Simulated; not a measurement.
Input and command of a calculation (plane waves; scalar-relativistic PAW potentials unless the input names others):

```yaml
crystal:
  lattice:
    - [5.2196100722, 0.0, 0.0]
    - [-2.6098050361, 4.5203149204, 0.0]
    - [0.0, 0.0, 8.6838919962]
  atoms:
    - { symbol: Zr, position: [0.3333333333, 0.6666666667, 0.0674248538] }
    - { symbol: Zr, position: [0.6666666667, 0.3333333333, 0.5674248538] }
    - { symbol: Zr, position: [0.3333333333, 0.6666666667, 0.4325751462] }
    - { symbol: Zr, position: [0.6666666667, 0.3333333333, 0.9325751462] }
    - { symbol: Ru, position: [0.8282931086, 0.6565862172, 0.25] }
    - { symbol: Ru, position: [0.1717068914, 0.8282931086, 0.75] }
    - { symbol: Ru, position: [0.3434137828, 0.1717068914, 0.25] }
    - { symbol: Ru, position: [0.1717068914, 0.3434137828, 0.75] }
    - { symbol: Ru, position: [0.8282931086, 0.1717068914, 0.25] }
    - { symbol: Ru, position: [0.6565862172, 0.8282931086, 0.75] }
    - { symbol: Ru, position: [0.0, 0.0, 0.0] }
    - { symbol: Ru, position: [0.0, 0.0, 0.5] }
basis:
  ecutwfc: 420
kpoints:
  mp_grid: { grid: [9, 9, 4] }
hamiltonian:
  xc: pbe
scf:
  occupations: { method: gaussian, width: 0.1 }
  max_iter: 3
output:
  forces: true
  eigenvalues: true
  stress: true
```

```bash
dft run input.yaml --threads 2 --pin off --max-ram 5120MiB --backend cpu --events-out ev --progress --plain --runs-dir out
```

Abridged log:
```
Basis set: ecut = 420 eV, 3983 PW (Γ), exchange–correlation on 72×72×120 points (8 copies of the dense FFT grid, shifted against one another)
Bands: 106, of which v1, the nominal top of the filled ones, is band 88 counted from 1 (87 counted from 0)
Symmetry: 24 space group operations
k-points: 36 of 324
SCF iter   1: F=—  HF=-63769.275351 eV  |F-HF|=—  |Δ(HF+E_count)|=         —  Δρ=9.69e-3  dr2=3.32e-1  ethr=1.77e-3  ⟨swp⟩=4.2  Hψ=30475  notcnv=0
SCF iter   2: F=—  HF=-63769.254444 eV  |F-HF|=—  |Δ(HF+E_count)|=   2.09e-2  Δρ=4.76e-3  dr2=9.10e-2  ethr=1.89e-4  ⟨swp⟩=3.4  Hψ=19844  notcnv=0
SCF iter   3: F=—  HF=-63769.244833 eV  |F-HF|=—  |Δ(HF+E_count)|=   9.61e-3  Δρ=7.30e-4  dr2=2.40e-3  ethr=5.17e-5  ⟨swp⟩=3.8  Hψ=19893  notcnv=0
```

Q: What should be changed?

A: The fault is too few SCF iterations (scf.max_iter: not typed → 3, the first being the value of the sound run). Setting it back cures it. The log, from which this was withheld above, says: «Error: did not converge after 3 iterations: dr2 = 2.40e-3 (threshold 1.00e-7), under the density mixer `msr1`, which `scf.mixing.algorithm: auto` chose by the deck's other keys (type `scf.mixing.algorithm: msr1` to keep it); raise `scf.max_iter`, which need not help a stalled SCF, or adjust the mixing (`scf.mixing`) or, under a smearing, its width (`scf.occupations.width` …» The run stopped without converging. A reference run on usual settings, whose relaxation ended at this geometry, converged, and the end of its own relaxation has pressure -6.03 GPa, largest force 0.000 eV/Å, no gap on the mesh (its cell was held, or driven to that pressure on purpose).

Time and hardware: of two timed runs behind this (inputs of 12 atoms; 1 unconverged or failed), the shorter lasted 19 s of wall time and the longer 2 min, on 2 threads (processor not recorded). The program was a development build.
